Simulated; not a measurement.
An 8-atom cell of Cd₄Te₃Se (R3m) from a materials database, relaxed with r2SCAN. It is trigonal, R3m (No. 160); conventional cell a = 4.565 Å, c = 44.682 Å, 33.60 Å³ an atom. Around Cd lie 1 Se at 2.66 Å and 3 Te at 2.82 Å; around Cd lie 3 Se at 2.74 Å and 1 Te at 2.84 Å; around Cd lie 4 Te at 2.82–2.83 Å; around Te lie 4 Cd at 2.82–2.84 Å; around Te lie 4 Cd at 2.82–2.83 Å; around Se lie 4 Cd at 2.66–2.74 Å.

```xyz
8
Lattice="2.2825 1.3178 14.8939 -2.2825 1.3178 14.8939 0.0000 -2.6356 14.8939" Properties=species:S:1:pos:R:3 pbc="T T T"
Cd    0.0000    0.0000   44.5179
Cd    0.0000    0.0000   11.3379
Cd    0.0000    0.0000   22.3915
Cd    0.0000    0.0000   33.4529
Te    0.0000    0.0000    8.4961
Te    0.0000    0.0000   19.5601
Te    0.0000    0.0000   30.6219
Se    0.0000    0.0000   41.8596
```

4 runs of the program on this cell differ in the functional (and in the settings that go with it). Levels are in eV from each run's valence top; v1 is the last filled band, c1 the first empty one.

Run A, mean stress +0.2 GPa (compression positive):

| point | v4 | v3 | v2 | v1 | c1 | c2 |
| --- | --- | --- | --- | --- | --- | --- |
| Γ | -0.33 | -0.18 | 0.00 | 0.00 | 1.17 | 2.53 |
| T | -0.24 | -0.24 | -0.05 | -0.05 | 1.75 | 2.45 |
| H₂ | -1.80 | -1.58 | -1.51 | -1.42 | 3.94 | 4.02 |
| L | -1.51 | -1.40 | -1.13 | -0.93 | 3.16 | 3.31 |
| S₀ | -1.81 | -1.58 | -1.52 | -1.41 | 3.89 | 4.14 |
| F | -1.57 | -1.33 | -0.90 | -0.83 | 2.60 | 3.32 |

Run B, mean stress +0.1 GPa (compression positive):

| point | v4 | v3 | v2 | v1 | c1 | c2 |
| --- | --- | --- | --- | --- | --- | --- |
| Γ | -0.34 | -0.15 | 0.00 | 0.00 | 1.78 | 3.19 |
| T | -0.24 | -0.24 | -0.05 | -0.05 | 2.38 | 3.09 |
| H₂ | -1.83 | -1.61 | -1.54 | -1.45 | 4.62 | 4.69 |
| L | -1.54 | -1.43 | -1.15 | -0.95 | 3.83 | 3.98 |
| S₀ | -1.85 | -1.62 | -1.54 | -1.44 | 4.56 | 4.82 |
| F | -1.60 | -1.36 | -0.91 | -0.84 | 3.25 | 3.98 |

Run C, mean stress +1.1 GPa (compression positive):

| point | v4 | v3 | v2 | v1 | c1 | c2 |
| --- | --- | --- | --- | --- | --- | --- |
| Γ | -0.31 | -0.18 | 0.00 | 0.00 | 0.35 | 1.67 |
| T | -0.22 | -0.22 | -0.05 | -0.05 | 1.00 | 1.63 |
| H₂ | -1.64 | -1.50 | -1.41 | -1.34 | 3.13 | 3.19 |
| L | -1.42 | -1.35 | -1.04 | -0.87 | 2.32 | 2.47 |
| S₀ | -1.66 | -1.49 | -1.42 | -1.32 | 3.08 | 3.30 |
| F | -1.46 | -1.24 | -0.84 | -0.77 | 1.77 | 2.62 |

Run D, mean stress 0.0 GPa (compression positive):

| point | v4 | v3 | v2 | v1 | c1 | c2 |
| --- | --- | --- | --- | --- | --- | --- |
| Γ | -0.32 | -0.18 | 0.00 | 0.00 | 0.79 | 2.11 |
| T | -0.22 | -0.22 | -0.05 | -0.05 | 1.35 | 2.06 |
| H₂ | -1.69 | -1.52 | -1.45 | -1.37 | 3.48 | 3.56 |
| L | -1.44 | -1.36 | -1.07 | -0.88 | 2.71 | 2.87 |
| S₀ | -1.70 | -1.52 | -1.45 | -1.35 | 3.43 | 3.67 |
| F | -1.49 | -1.27 | -0.86 | -0.78 | 2.18 | 2.91 |

Question: Match the runs to PBE, r2SCAN, HSE06, PBE0.

Answer: A is HSE06, B is PBE0, C is PBE, D is r2SCAN. In order of the gap: PBE 0.35, r2SCAN 0.79, HSE06 1.17, PBE0 1.78 eV.

(Simulation; spin polarisation is off.)

Spin-orbit coupling is left out, which matters wherever the heavy atoms make up the band edges.

The program warns that its thresholds are loose for a hybrid's stress.

Wall time of the runs with 8 atoms in the input: PBE band structure, 37 s; r2SCAN single point, 41 s; PBE relaxation, 76 s; r2SCAN relaxation, 2.3 min; HSE06 single point, 8.4 min; PBE0 single point, 8.4 min. They ran on 4 threads of Arm Neoverse V2. Launch command: `dft run input.yaml --threads 4 --pin off --max-ram 5529MiB --backend cpu --events-out ev --progress --plain --runs-dir out`. Each time covers all that its run computed. The hosts were shared with other jobs. The program was a development build.
